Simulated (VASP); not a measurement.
# Rb2Te (Fm-3m) in VASP: notebook

Runs on Rb2Te. Level: PBE+D3(BJ). Tasks: single point, relaxation of cell and atoms.

All numbers are computed with VASP 6.6.1; they aren't measurements. Logs are shortened: lines on timing, memory, paths and dates and some standing lists are left out, and cuts for length are marked.

## (1) The structure

The structure is cubic, space group Fm-3m (No. 225). The conventional cell has a = 8.452 Å, b = 8.452 Å, c = 8.452 Å, α = 90.00°, β = 90.00°, γ = 90.00°. Around Rb (site symmetry -43m) lie 4 Te at 3.66 Å. Around Te (site symmetry m-3m) lie 8 Rb at 3.66 Å.

The cell comes from a database or a generator and needn't be the stable form of this composition.

## (2) Single point, PBE+D3(BJ)

Input file INCAR:

```
PREC     = Accurate       # precision mode
ENCUT    = 520            # plane-wave cutoff, eV
EDIFF    = 1E-7           # SCF threshold, eV
ISMEAR   = 0              # smearing method
SIGMA    = 0.02           # smearing width, eV
LREAL    = F              # projectors in reciprocal space
LASPH    = T              # aspherical terms in the spheres
NELM     = 100            # most SCF steps
ALGO     = Normal         # electronic algorithm
ISIF     = 2              # what is computed and relaxed
LWAVE    = F              # write WAVECAR
LCHARG   = T              # write CHGCAR
GGA      = PE             # functional
IVDW     = 12             # dispersion correction
LELF     = T              # ELF
LVHAR    = T            
NBANDS   = 19             # bands
```

Input file KPOINTS:

```
regular mesh
0
Gamma
  6 6 6
```

Input file POSCAR:

```
Rb2Te
1.0
    0.0000000000      4.2262206152      4.2262206152
    4.2262206152      0.0000000000      4.2262206152
    4.2262206152      4.2262206152      0.0000000000
Rb Te
2 1
Direct
    0.2500000000      0.2500000000      0.2500000000
    0.7500000000      0.7500000000      0.7500000000
    0.0000000000      0.0000000000      0.0000000000
```

Potentials or basis: VASP PAW PBE potentials, release 64 (Rb_sv, Te).

Started as:

```sh
$ cat potpaw_PBE.64/Rb_sv/POTCAR potpaw_PBE.64/Te/POTCAR > POTCAR
$ mpirun -np 1 vasp_std > vasp.out
```

OUTCAR:

```text
PREC = Accurate
   ENCUT = 520
   EDIFF = 1E-7
   ISMEAR = 0
   LREAL = F
   LASPH = T
   NELM = 100
   ISIF = 2
   GGA = PE
   IVDW = 12
 IVDW          = 12

 ion  position               nearest neighbor table
   1  0.250  0.250  0.250-   3 3.66   3 3.66   3 3.66   3 3.66   2 4.23   2 4.23   2 4.23   2 4.23
                             2 4.23   2 4.23
   2  0.750  0.750  0.750-   3 3.66   3 3.66   3 3.66   3 3.66   1 4.23   1 4.23   1 4.23   1 4.23
                             1 4.23   1 4.23
   3  0.000  0.000  0.000-   1 3.66   2 3.66   2 3.66   2 3.66   2 3.66   1 3.66   1 3.66   1 3.66

  LATTYP: Found a face centered cubic cell.
 ALAT       =     8.4524412304

  Lattice vectors:

 A1 = (   0.0000000000,   4.2262206152,   4.2262206152)
 A2 = (   4.2262206152,   0.0000000000,   4.2262206152)
 A3 = (   4.2262206152,   4.2262206152,   0.0000000000)

Analysis of symmetry for initial positions (statically):
=====================================================================
 Subroutine PRICEL returns:
 Original cell was already a primitive cell.

 Routine SETGRP: Setting up the symmetry group for a
 face centered cubic supercell.

 Subroutine GETGRP returns: Found 48 space group operations
 (whereof 48 operations were pure point group operations)
 out of a pool of 48 trial point group operations.

The static configuration has the point symmetry O_h .

Analysis of symmetry for dynamics (positions and initial velocities):
=====================================================================
 Subroutine PRICEL returns:
 Original cell was already a primitive cell.

 Routine SETGRP: Setting up the symmetry group for a
 face centered cubic supercell.

 Subroutine GETGRP returns: Found 48 space group operations
 (whereof 48 operations were pure point group operations)
 out of a pool of 48 trial point group operations.

The dynamic configuration has the point symmetry O_h .

 Subroutine INISYM returns: Found 48 space group operations
 (whereof 48 operations are pure point group operations),
 and found     1 'primitive' translations

----------------------------------------------------------------------------------------

                                     Primitive cell

  volume of cell :     150.9686

  direct lattice vectors                    reciprocal lattice vectors
     0.000000000  4.226220615  4.226220615    -0.118309015  0.118309015  0.118309015
     4.226220615  0.000000000  4.226220615     0.118309015 -0.118309015  0.118309015
     4.226220615  4.226220615  0.000000000     0.118309015  0.118309015 -0.118309015

  length of vectors
     5.976778512  5.976778512  5.976778512     0.204917226  0.204917226  0.204917226

  position of ions in fractional coordinates (direct lattice)
     0.250000000  0.250000000  0.250000000
     0.750000000  0.750000000  0.750000000
     0.000000000  0.000000000  0.000000000

  ion indices of the primitive-cell ions
   primitive index   ion index
                 1           1
                 2           2
                 3           3

----------------------------------------------------------------------------------------

 KPOINTS: regular mesh

Automatic generation of k-mesh.
 Grid dimensions read from file:
 generate k-points for:    6    6    6

 Generating k-lattice:

  Cartesian coordinates                     Fractional coordinates (reciprocal lattice)
    -0.019718169  0.019718169  0.019718169     0.166666667  0.000000000  0.000000000
     0.019718169 -0.019718169  0.019718169     0.000000000  0.166666667  0.000000000
     0.019718169  0.019718169 -0.019718169     0.000000000  0.000000000  0.166666667

  Length of vectors
     0.034152871  0.034152871  0.034152871

  Shift w.r.t. Gamma in fractional coordinates (k-lattice)
     0.000000000  0.000000000  0.000000000

 Subroutine IBZKPT returns following result:
 ===========================================

 Found     16 irreducible k-points:

 Following reciprocal coordinates:
            Coordinates               Weight
  0.000000  0.000000  0.000000      1.000000
  0.166667  0.000000  0.000000      8.000000
  0.333333  0.000000  0.000000      8.000000
  0.500000  0.000000  0.000000      4.000000
  0.166667  0.166667  0.000000      6.000000
  0.333333  0.166667  0.000000     24.000000
[... 8 lines left out ...]
 -0.333333  0.333333  0.166667     24.000000
 -0.333333  0.500000  0.166667     12.000000
   k-points           NKPTS =     16   k-points in BZ     NKDIM =     16   number of bands    NBANDS=     19
   number of dos      NEDOS =    301   number of ions     NIONS =      3
   total plane-waves  NPLWV = 110592
   dimension x,y,z NGX =    48 NGY =   48 NGZ =   48
   dimension x,y,z NGXF=    96 NGYF=   96 NGZF=   96
   ions per type =               2   1
   NGX,Y,Z   is equivalent  to a cutoff of  13.35, 13.35, 13.35 a.u.
   NGXF,Y,Z  is equivalent  to a cutoff of  26.70, 26.70, 26.70 a.u.
 SYSTEM =  unknown system
   PREC   = accura    normal or accurate (medium, high low for compatibility)
   ISTART =      0    job   : 0-new  1-cont  2-samecut
   ICHARG =      2    charge: 1-file 2-atom 10-const
   ISPIN  =      1    spin polarized calculation?
   LNONCOLLINEAR =      F non collinear calculations
   LSORBIT =      F    spin-orbit coupling
   LASPH  =      T    aspherical Exc in radial PAW
   ENCUT  =  520.0 eV  38.22 Ry    6.18 a.u.  11.11 11.11 11.11*2*pi/ulx,y,z
   NELM   =    100;   NELMIN=  2; NELMDL= -5     # of ELM steps
   EDIFF  = 0.1E-06   stopping-criterion for ELM
   LREAL  =      F    real-space projection
   EDIFFG = 0.1E-05   stopping-criterion for IOM
   NSW    =      0    number of steps for IOM
   IBRION =     -1    ionic relax: 0-MD 1-quasi-New 2-CG
   NFREE  =      0    steps in history (QN), initial steepest desc. (CG)
   ISIF   =      2    stress and relaxation
   ISYM   =      2    0-nonsym 1-usesym 2-fastsym
   POTIM  = 0.5000    time-step for ionic-motion
   TEBEG  =    0.0;   TEEND  =   0.0 temperature during run
   PSTRESS=    0.0 pullay stress
   NELECT =      24.0000    total number of electrons
   NUPDOWN=      -1.0000    fix difference up-down
   EMIN   =  10.00;   EMAX   =-10.00  energy-range for DOS
   EFERMI =   0.00;   METHOD = LEGACY
   ISMEAR =     0;   SIGMA  =   0.02  broadening in eV -4-tet -1-fermi 0-gaus
[... 24 lines left out ...]

 Free energy of the ion-electron system (eV)
  ---------------------------------------------------
  ext. energy  EPLUGINS =         0.00000000
  ---------------------------------------------------
  free energy    TOTEN  =        -8.02176866 eV

  energy without entropy =       -8.02176866  energy(sigma->0) =       -8.02176866

 E-fermi :   0.2227     XC(G=0):  -6.8076

 val. band max:        0.0971696473   @ k =   0.5000   0.5000   0.0000
 cond. band min:       2.0707162438   @ k =   0.0000   0.0000   0.0000
 fundamental gap:      1.9735465965
 Fermi energy:         0.2226658726

 k-point     1 :       0.0000    0.0000    0.0000
  band No.  band energies     occupation
      1     -26.3115      2.00000
      2     -26.2689      2.00000
      3     -10.5165      2.00000
      4     -10.5165      2.00000
      5     -10.5165      2.00000
      6     -10.3221      2.00000
[... 11 lines left out ...]
     18       6.5807      0.00000
     19       6.8948      0.00000

 k-point     2 :       0.1667    0.0000    0.0000
  band No.  band energies     occupation
      1     -26.3085      2.00000
      2     -26.2716      2.00000
      3     -10.5136      2.00000
      4     -10.5053      2.00000
      5     -10.5053      2.00000
      6     -10.3673      2.00000
[... 11 lines left out ...]
     18       6.5983      0.00000
     19       6.5983      0.00000

 k-point     3 :       0.3333    0.0000    0.0000
  band No.  band energies     occupation
      1     -26.3005      2.00000
      2     -26.2792      2.00000
      3     -10.5268      2.00000
      4     -10.4735      2.00000
      5     -10.4735      2.00000
      6     -10.4298      2.00000
[... 11 lines left out ...]
     18       6.4143      0.00000
     19       6.4143      0.00000

 k-point     4 :       0.5000    0.0000    0.0000
  band No.  band energies     occupation
      1     -26.2897      2.00000
      2     -26.2897      2.00000
      3     -10.5501      2.00000
      4     -10.4408      2.00000
      5     -10.4324      2.00000
      6     -10.4324      2.00000
[... 11 lines left out ...]
     18       6.3440      0.00000
     19       6.5325      0.00000

 k-point     5 :       0.1667    0.1667    0.0000
  band No.  band energies     occupation
      1     -26.3078      2.00000
      2     -26.2723      2.00000
      3     -10.5301      2.00000
      4     -10.5301      2.00000
      5     -10.4553      2.00000
      6     -10.4347      2.00000
[... 11 lines left out ...]
     18       6.4168      0.00000
     19       6.4189      0.00000

 k-point     6 :       0.3333    0.1667    0.0000
  band No.  band energies     occupation
      1     -26.3021      2.00000
      2     -26.2775      2.00000
      3     -10.5601      2.00000
      4     -10.5280      2.00000
      5     -10.5077      2.00000
      6     -10.3983      2.00000
[... 11 lines left out ...]
     18       6.3287      0.00000
     19       6.7534      0.00000

 k-point     7 :       0.5000    0.1667    0.0000
  band No.  band energies     occupation
      1     -26.2932      2.00000
      2     -26.2861      2.00000
      3     -10.6153      2.00000
      4     -10.5083      2.00000
      5     -10.4974      2.00000
      6     -10.3759      2.00000
[... 11 lines left out ...]
     18       6.1015      0.00000
     19       6.8551      0.00000

 k-point     8 :      -0.3333    0.1667    0.0000
  band No.  band energies     occupation
      1     -26.2959      2.00000
      2     -26.2836      2.00000
      3     -10.6068      2.00000
      4     -10.4927      2.00000
      5     -10.4450      2.00000
      6     -10.4248      2.00000
[... 80 lines left out ...]
 k-point    12 :      -0.3333    0.3333    0.0000
  band No.  band energies     occupation
      1     -26.2896      2.00000
      2     -26.2896      2.00000
      3     -10.6840      2.00000
      4     -10.5344      2.00000
      5     -10.5091      2.00000
      6     -10.3604      2.00000
[... 11 lines left out ...]
     18       6.2233      0.00000
     19       6.9202      0.00000

 k-point    13 :       0.5000    0.5000    0.0000
  band No.  band energies     occupation
      1     -26.2966      2.00000
      2     -26.2825      2.00000
      3     -10.7268      2.00000
      4     -10.5698      2.00000
      5     -10.5698      2.00000
      6     -10.2895      2.00000
[... 11 lines left out ...]
     18       6.4030      0.00000
     19       6.7115      0.00000

 k-point    14 :       0.5000    0.3333    0.1667
  band No.  band energies     occupation
      1     -26.2968      2.00000
      2     -26.2826      2.00000
      3     -10.6425      2.00000
      4     -10.5545      2.00000
      5     -10.4909      2.00000
      6     -10.3756      2.00000
[... 11 lines left out ...]
     18       6.4179      0.00000
     19       6.6918      0.00000

 k-point    15 :      -0.3333    0.3333    0.1667
  band No.  band energies     occupation
      1     -26.2896      2.00000
      2     -26.2896      2.00000
      3     -10.6798      2.00000
      4     -10.5681      2.00000
      5     -10.4362      2.00000
      6     -10.4336      2.00000
[... 11 lines left out ...]
     18       6.1730      0.00000
     19       6.8864      0.00000

 k-point    16 :      -0.3333    0.5000    0.1667
  band No.  band energies     occupation
      1     -26.2931      2.00000
      2     -26.2860      2.00000
      3     -10.7137      2.00000
      4     -10.5844      2.00000
      5     -10.5022      2.00000
      6     -10.3621      2.00000
[... 11 lines left out ...]
     18       6.3610      0.00000
     19       6.7607      0.00000

------------------------ aborting loop because EDIFF is reached ----------------------------------------

 Edisp (eV)   -0.61006

 E8    (eV) :    -0.3191

  FORCE on cell =-STRESS in cart. coord.  units (eV):
  Direction    XX          YY          ZZ          XY          YZ          ZX
  --------------------------------------------------------------------------------------
  -------------------------------------------------------------------------------------
  Total       0.04122     0.04122     0.04122    -0.00000     0.00000    -0.00000
  in kB       0.43745     0.43745     0.43745    -0.00000     0.00000    -0.00000
  external pressure =        0.44 kB  Pullay stress =        0.00 kB

 VOLUME and BASIS-vectors are now :
 -----------------------------------------------------------------------------
  energy-cutoff  :      520.00
  volume of cell :      150.97
      direct lattice vectors                 reciprocal lattice vectors
     0.000000000  4.226220615  4.226220615    -0.118309015  0.118309015  0.118309015
     4.226220615  0.000000000  4.226220615     0.118309015 -0.118309015  0.118309015
     4.226220615  4.226220615  0.000000000     0.118309015  0.118309015 -0.118309015

 POSITION                                       TOTAL-FORCE (eV/Angst)
 -----------------------------------------------------------------------------------
      2.11311      2.11311      2.11311         0.000000      0.000000      0.000000
      6.33933      6.33933      6.33933        -0.000000     -0.000000     -0.000000
      0.00000      0.00000      0.00000        -0.000000     -0.000000     -0.000000
 -----------------------------------------------------------------------------------
    total drift:                               -0.000000     -0.000000      0.000000

  FREE ENERGIE OF THE ION-ELECTRON SYSTEM (eV)
  ---------------------------------------------------
  free  energy   TOTEN  =        -8.6318271774 eV

  energy  without entropy=       -8.6318271774  energy(sigma->0) =       -8.63182718
```

Wall time 65 s (1 thread of Intel Xeon Platinum 8488C (Sapphire Rapids), shared host); peak memory 0.33 GiB.

Results:

| Property | Result |
| --- | --- |
| Free energy | -8.6318 eV |
| Pressure | 0.0 GPa |
| Band gap on the k mesh | 1.97 eV, indirect (least direct gap 2.21 eV) |
| Dispersion energy per atom | -0.203 eV |

Caveat: spin-orbit coupling is left out, which moves the levels of the heavy elements. A k mesh can miss the band edges.

## (3) Relaxation of cell and atoms, PBE+D3(BJ)

This run uses another cell than the first one, of 52.31 Å³/atom, 1.039 times its volume.

Input file INCAR:

```
PREC     = Accurate       # precision mode
ENCUT    = 600            # plane-wave cutoff, eV
EDIFF    = 1E-6           # SCF threshold, eV
ISMEAR   = 0              # smearing method
SIGMA    = 0.02           # smearing width, eV
LREAL    = False          # projectors in reciprocal space
LASPH    = True           # aspherical terms in the spheres
NELM     = 100            # most SCF steps
ALGO     = Normal         # electronic algorithm
ISIF     = 3              # what is computed and relaxed
LWAVE    = False          # write WAVECAR
LCHARG   = False          # write CHGCAR
GGA      = PE             # functional
IVDW     = 12             # dispersion correction
IBRION   = 2              # ionic algorithm
NSW      = 100            # ionic steps
EDIFFG   = -0.01          # ionic threshold
```

KPOINTS is that of step 2.

Input file POSCAR:

```
Rb2Te
1.0
    0.0000000000      4.2811045600      4.2811045600
    4.2811045600      0.0000000000      4.2811045600
    4.2811045600      4.2811045600      0.0000000000
Rb Te
2 1
Direct
    0.2500000000      0.2500000000      0.2500000000
    0.7500000000      0.7500000000      0.7500000000
    0.0000000000      0.0000000000      0.0000000000
```

Potentials or basis: VASP PAW PBE potentials, release 64 (Rb_sv, Te).

Started as:

```sh
$ cat potpaw_PBE.64/Rb_sv/POTCAR potpaw_PBE.64/Te/POTCAR > POTCAR
$ mpirun -np 1 vasp_std > vasp.out
```

It took 1.8 min on 1 thread of Intel Xeon Platinum 8488C (Sapphire Rapids), shared host; peak memory 0.37 GiB.

Results (log left out):

```yaml
Free_energy: -8.6319 eV
Relaxed_volume: 50.58 Å³/atom
Relaxed_cell: a = 5.987 Å, b = 5.987 Å, c = 5.987 Å, α = 60.00°, β = 60.00°, γ = 60.00°
Space_group_after_relaxing_to_0.05_Å: Fm-3m (No. 225)
Energy_gained_by_relaxing: 2.4 meV/atom
Ionic_steps: 3
Pressure_after_relaxing: 0.0 GPa
Band_gap_on_the_k_mesh: 1.97 eV, indirect (least direct gap 2.19 eV)
Dispersion_energy_per_atom: -0.202 eV
```

The path:
| step | energy change (eV) | largest force (eV/Å) | pressure (GPa) | volume (Å³) |
| --- | --- | --- | --- | --- |
| 1 | 0.0000 | 0.0000 | -0.42 | 156.93 |
| 2 | -0.0059 | 0.0000 | -0.19 | 153.86 |
| 3 | -0.0073 | 0.0000 | -0.02 | 151.73 |

Final structure:
```
Rb Te
1.0
     0.00000    4.23336    4.23336
     4.23336    0.00000    4.23336
     4.23336    4.23336    0.00000
Rb Te
2 1
Direct
  0.25000 0.25000 0.25000
  0.75000 0.75000 0.75000
  0.00000 0.00000 0.00000
```

Levels at points of the mesh, in eV from the valence-band top:
```csv
k point,band 8,band 9,band 10,band 11,band 12,band 13,band 14,band 15,band 16
"(0.00, 0.00, 0.00)",-10.43,-8.55,-0.23,-0.23,-0.23,1.97,4.38,4.38,6.47
"(0.50, 0.00, 0.00)",-10.53,-8.34,-0.60,-0.09,-0.09,3.88,4.18,4.72,4.72
"(0.50, 0.50, 0.00)",-10.37,-8.29,-0.79,0.00,0.00,3.02,4.00,5.38,5.77
```

Caveat: spin-orbit coupling is left out, which moves the levels of the heavy elements.

## (4) Single point, PBE+D3(BJ)

This run uses another cell than the first one, of 52.31 Å³/atom, 1.039 times its volume.

Input file INCAR:

```
SYSTEM = Rb2Te
PREC = Accurate
ENCUT = 520
EDIFF = 1E-6
ISMEAR = 0
SIGMA = 0.1
LREAL = .False.
LASPH = .True.
NELM = 100
ALGO = Fast
ISIF = 2
LWAVE = .False.
LCHARG = .False.
GGA = PE
IVDW = 12
NBANDS = 19
```

Input file KPOINTS:

```
Automatic mesh
0
Gamma
  4 4 4
  0 0 0
```

POSCAR is that of step 3.

Started as:

```sh
$ cat potpaw_PBE.64/Rb_sv/POTCAR potpaw_PBE.64/Te/POTCAR > POTCAR
$ mpirun -np 1 vasp_std > vasp.out
```

Wall time 40 s (1 thread of Intel Xeon Platinum 8488C (Sapphire Rapids), shared host); peak memory 0.32 GiB.

Results (log left out):

- Free energy: -8.6243 eV
- Pressure: -0.4 GPa
- Band gap on the k mesh: 1.91 eV, indirect (least direct gap 2.10 eV)
- Dispersion energy per atom: -0.196 eV

Levels at points of the mesh, in eV from the valence-band top:
```
           k point  band 10  band 11  band 12  band 13  band 14  band 15
(0.00, 0.00, 0.00)    -0.20    -0.20    -0.20     1.91     4.38     4.38
(0.50, 0.00, 0.00)    -0.58    -0.08    -0.08     3.77     4.14     4.69
(0.50, 0.50, 0.00)    -0.75     0.00     0.00     3.02     3.96     5.36
```

Caveat: spin-orbit coupling is left out, which moves the levels of the heavy elements. A k mesh can miss the band edges.

## (5) Overview

| task | cell | k mesh | cutoff (eV) | smearing | gap on the mesh (eV) | pressure (GPa) |
| --- | --- | --- | --- | --- | --- | --- |
| single point | Fm-3m, 50.32 Å³/atom | 6 × 6 × 6 | 520 | gaussian 0.02 eV | 1.97 | 0.0 |
| relaxation of cell and atoms | relaxed | 6 × 6 × 6 | 600 | gaussian 0.02 eV | 1.97 | 0.0 |
| single point | Fm-3m, 52.31 Å³/atom | 4 × 4 × 4 | 520 | gaussian 0.1 eV | 1.91 | -0.4 |

Alike in all rows: level PBE+D3(BJ); potentials or basis VASP PAW PBE potentials, release 64 (Rb_sv, Te); no spin polarisation.

Caveats: spin-orbit coupling is left out, which moves the levels of the heavy elements.

Absolute energies hang on the potentials; compare differences alone.
